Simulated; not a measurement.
Crystal: CrCuSe2.

```
Se Cu Cr
1.0
     1.83800    1.06117    6.45667
    -1.83800    1.06117    6.45667
     0.00000   -2.12234    6.45667
Se Cu Cr
2 1 1
Direct
  0.26100 0.26100 0.26100
  0.73900 0.73900 0.73900
  0.85600 0.85600 0.85600
  0.00000 0.00000 0.00000
```

Program: an electronic-structure code. Alike in all runs: task band structure; potentials or basis all-electron LAPW, scalar-relativistic; spin collinear, ferromagnetic start; cell as given; k mesh 9 × 9 × 9; cutoff (eV) 351; smearing fermi-dirac 0.05 eV; basis error allowed 0.002 eV/atom.

Q: Order these runs on this cell by their pressure, lowest first.
A. level LDA
B. level r2SCAN
C. level PBEsol

A: A (-5.9 GPa), C (-2.7 GPa), B (0.9 GPa).

Caveats: only a ferromagnetic start was run, and an antiferromagnetic order may lie lower in energy.

Cost: 3 timed runs behind this (inputs of 4 atoms) took 3.4 to 4.3 min of wall time each, on 4 threads of Intel Xeon at 2.5 GHz (Skylake/Cascade Lake). The hosts were shared, and the program was a development build.
